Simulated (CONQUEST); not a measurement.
The system is SiC (Moissanite).

```xyz
8
Lattice="3.0760 0.0000 0.0000 0.0000 5.0480 0.0000 0.0000 0.0000 5.3278" Properties=species:S:1:pos:R:3 pbc="T T T"
Si    0.0000    2.5240    1.7759
Si    1.5380    2.5240    4.4398
Si    0.0000    0.0000    3.5519
Si    1.5380    0.0000    0.8880
C     0.0000    4.4675    1.7759
C     1.5380    4.4675    4.4398
C     0.0000    1.9435    3.5519
C     1.5380    1.9435    0.8880
```

| Property | Result |
| --- | --- |
| Program | CONQUEST 1.3 |
| Task | single point |
| Functional | PBE |
| Potentials or basis | PseudoDojo NC PBE, DZ, grid cutoff 120 Ha |
| k mesh | 6 × 4 × 4 |
| Occupations | fermi-dirac, width 0.05 eV |
| Spin | no spin polarisation |

On this cell: pressure 20.6 GPa; largest force 0.982 eV/Å; band gap on the k mesh 2.83 eV.

The same run follows on a disturbed copy (atoms moved at random, drawn with an rms of 0.05 Å):

```
Si C
1.0
     3.07600    0.00000    0.00000
     0.00000    5.04800    0.00000
     0.00000    0.00000    5.32779
Si C
4 4
Cartesian
  1.5168 2.5656 4.4268
  3.0548 2.5656 1.7629
  1.5178 0.0067 0.8908
  3.0558 0.0067 3.5547
  1.5252 4.4799 4.4935
  3.0632 4.4799 1.8296
  1.5319 1.9184 0.9114
  3.0699 1.9184 3.5753
```

Q: What changes?

A: The energy moves by +9.2 meV/atom; pressure 20.5 GPa; largest force 1.794 eV/Å; band gap on the k mesh 2.61 eV.

Forces on the atoms (eV/Å):
```
Si   0.361 -0.385  0.877
Si   0.361 -0.385  0.877
Si   0.174  1.234  1.290
Si   0.174  1.234  1.290
C   -0.153 -1.049 -1.406
C   -0.153 -1.049 -1.406
C   -0.368  0.198 -0.764
C   -0.368  0.198 -0.764
```

Stress tensor (GPa, compression positive):
```
20.13  0.72  0.41
 0.72 18.32  2.92
 0.41  2.92 22.94
```

Caveats: the atomic basis is small; the box holds several primitive cells, so bands are folded and the points are those of the box's own zone; the basis of atomic orbitals isn't converged, which shifts pressures, moduli and gaps; so large a pressure means that the cell lies far from this level's equilibrium, or that cutoff or potentials fall short (some runs).

A k mesh can miss the band edges.

Time and hardware: of two timed runs behind this (PBE single point), the shorter took 29 s of wall time and the longer 35 s, on one thread of Intel Xeon Platinum 8488C (Sapphire Rapids). Launch command: `Conquest`. The hosts were shared, so the times are rough.
